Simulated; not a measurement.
# TlI: the effect of functional

The system is TlI.

```
CELL_PARAMETERS angstrom
4.16982 0.00000 0.00000
0.00000 4.16982 0.00000
0.00000 0.00000 4.16982
ATOMIC_POSITIONS crystal
Tl 0.00000 0.00000 0.00000
I 0.50000 0.50000 0.50000
```

The cell isn't the ideal one: volume scaled by 0.98.

Alike in all runs:

* Program: an electronic-structure code
* Task: single point
* Potentials or basis: built-in PAW
* k mesh: 6 × 6 × 6
* Occupations: fermi-dirac, width 0.05 eV
* Spin: no spin polarisation

| functional | cutoff | gap on the mesh (eV) | pressure (GPa) |
| --- | --- | --- | --- |
| PBE | 420 eV (not typed: the program's choice for these potentials) | ? | ? |
| PBEsol | 420 eV (not typed: the program's choice for these potentials) | 1.45 | -0.5 |
| r2SCAN | 500 eV (not typed: the program's choice for these potentials) | 1.89 | 1.2 |

**Question.** What does the run with functional PBE give?

**Answer.** gap on the mesh 1.54 eV; pressure 1.7 GPa.

Caveats: spin-orbit coupling is left out, which as a rule narrows the gap of such compounds by several tenths of an eV; the PAW data sets come from PBE, with cores solved anew for the run's functional, which leaves a small shift of forces and pressure (some runs).

A k mesh can miss the band edges.

Wall times with 2 atoms in the input: PBE single point, 1.6 s; PBEsol single point, 1.8 s; r2SCAN single point, 4.1 s. They ran on 2 threads of Arm Neoverse N1. Each time covers all that its run computed. The hosts were shared with other jobs. The program was a development build.
